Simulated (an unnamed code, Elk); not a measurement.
Deep levels in CuCl

```yaml
crystal:
  lattice:
    - [1.90530, 1.10002, 3.05433]
    - [-1.90530, 1.10002, 3.05433]
    - [0.00000, -2.20005, 3.05433]
  atoms:
    - { symbol: Cu, position: [0.01131, 0.01131, 0.01131] }
    - { symbol: Cl, position: [0.75569, 0.75569, 0.75569] }
```

Atom numbers follow the list: Cu1, Cl2.

The cell is the one relaxed in the Materials Project (mp-22914), not relaxed further here; entries there can be hypothetical.

The calculation used DFT, PBE, all-electron APW+lo, Dirac cores, scalar-relativistic bands in Elk 11.2.3 with local patches.

Numerical set-up: a Γ-centred 8×8×8 k mesh, Fermi–Dirac smearing of 0.0272 eV, R·Kmax = 8 on the mean sphere radius, lmax = 10, no spin polarisation; local orbitals for empty d or f shells were added to the species files; the unnamed code's LAPW agrees with Elk's plain run of this crystal within 0.15 eV in the gap (where the two part, Elk's levels and gaps are left out).

Levels are Kohn–Sham eigenvalues in eV below the valence-band top. Cores are solved by the Dirac equation on point nuclei, without Breit or QED terms; the bands are scalar-relativistic. These are initial-state values: measured binding energies are usually larger (except deep s levels of the heaviest atoms), while splittings and shifts carry over better.

Cu1 (sphere radius 2.09 bohr, 27.57 e inside): 1s 8845.5, 2s 1058.71, 2p1/2 926.99, 2p3/2 906.50, 3s 111.18
Cl2 (sphere radius 1.92 bohr, 14.81 e inside): 1s 2746.2, 2s 247.79, 2p1/2 187.85, 2p3/2 186.16

Task: What are the spin–orbit splittings of the core shells of Cl2?

Result: 2p 1.7 eV.

Shifts from these values (positive: deeper below the valence-band top) under changes of the run:

```json
{"change": "volume scaled by 0.94", "Cu1 1s (eV)": "+0.18", "Cu1 3s (eV)": "+0.22", "Cl2 1s (eV)": "+0.13", "Cl2 2p3/2 (eV)": "+0.14"}
{"change": "volume scaled by 0.98", "Cu1 1s (eV)": "+0.06", "Cu1 3s (eV)": "+0.07", "Cl2 1s (eV)": "+0.04", "Cl2 2p3/2 (eV)": "+0.05"}
{"change": "volume scaled by 1.01", "Cu1 1s (eV)": "-0.03", "Cu1 3s (eV)": "-0.03", "Cl2 1s (eV)": "-0.02", "Cl2 2p3/2 (eV)": "-0.02"}
{"change": "volume scaled by 1.04", "Cu1 1s (eV)": "-0.10", "Cu1 3s (eV)": "-0.12", "Cl2 1s (eV)": "-0.08", "Cl2 2p3/2 (eV)": "-0.09"}
{"change": "volume scaled by 0.96", "Cu1 1s (eV)": "+0.12", "Cu1 3s (eV)": "+0.14", "Cl2 1s (eV)": "+0.09", "Cl2 2p3/2 (eV)": "+0.09"}
{"change": "volume scaled by 0.99", "Cu1 1s (eV)": "+0.03", "Cu1 3s (eV)": "+0.03", "Cl2 1s (eV)": "+0.02", "Cl2 2p3/2 (eV)": "+0.02"}
{"change": "volume scaled by 1.02", "Cu1 1s (eV)": "-0.05", "Cu1 3s (eV)": "-0.06", "Cl2 1s (eV)": "-0.04", "Cl2 2p3/2 (eV)": "-0.05"}
{"change": "volume scaled by 1.06", "Cu1 1s (eV)": "-0.15", "Cu1 3s (eV)": "-0.18", "Cl2 1s (eV)": "-0.13", "Cl2 2p3/2 (eV)": "-0.14"}
```

Wall-clock times with 2 atoms in the input: unnamed code, 31 s, on one thread of Arm Neoverse N1 or Arm Neoverse V2 (where recorded). Each time covers all that its run computed. Some hosts were shared, so the times are rough. The unnamed code was a development build.
